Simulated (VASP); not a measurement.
DyAs:

```
Dy As
1.0
     5.78000    0.00000    0.00000
     0.00000    5.78000    0.00000
     0.00000    0.00000    5.78000
Dy As
4 4
Direct
  0.00000 0.00000 0.00000
  0.00000 0.50000 0.50000
  0.50000 0.00000 0.50000
  0.50000 0.50000 0.00000
  0.50000 0.00000 0.00000
  0.00000 0.50000 0.00000
  0.00000 0.00000 0.50000
  0.50000 0.50000 0.50000
```

```yaml
Program: VASP 6.6.1
Task: relaxation of cell and atoms
Functional: revPBE
Potentials_or_basis: VASP PAW PBE potentials, release 64 (Dy_3, As), 4f in core
Cutoff: 600 eV
k_mesh: 5 × 5 × 5
Occupations: gaussian, width 0.05 eV
Spin: collinear spin, zero start
Starting_moments: "[0.0, 0.0, 0.0, 0.0, 0.0, 0.0, 0.0, 0.0] μB"
Hubbard_terms: Dy f U = 7 eV, J = 1.0 eV
```

At the start: pressure 3.2 GPa; volume 24.14 Å³/atom.

Q: How do energy, volume and symmetry change on relaxing?

A: Over 3 steps the energy falls by 9.6 meV/atom and the volume is 25.13 Å³/atom (+4.1 %); space group Fm-3m (No. 225, to 0.05 Å); moment 0.00 μB per cell.

The path:
| step | energy change (eV) | largest force (eV/Å) | pressure (GPa) | volume (Å³) |
| --- | --- | --- | --- | --- |
| 1 | 0.0000 | 0.0000 | 3.16 | 193.10 |
| 2 | -0.0413 | 0.0000 | -1.95 | 206.70 |
| 3 | -0.0764 | 0.0000 | 0.00 | 201.08 |

Final structure:
```
Dy As
1.0
     5.85850    0.00000    0.00000
     0.00000    5.85850    0.00000
     0.00000    0.00000    5.85850
Dy As
4 4
Direct
  0.00000 0.00000 0.00000
  0.00000 0.50000 0.50000
  0.50000 0.00000 0.50000
  0.50000 0.50000 0.00000
  0.50000 0.00000 0.00000
  0.00000 0.50000 0.00000
  0.00000 0.00000 0.50000
  0.50000 0.50000 0.50000
```

Caveat: the magnetic or orbital state may not be the lowest; U is put on an f shell that these potentials keep in the core, so it has next to no effect; the PAW data sets were made with another functional, which shifts forces and pressure a little.

Run time: the revPBE+U cell relaxation behind this (8 atoms in its input) took 5.6 min of wall time on one MPI rank of Intel Xeon Platinum 8488C (Sapphire Rapids). The host was shared, so the time is rough.
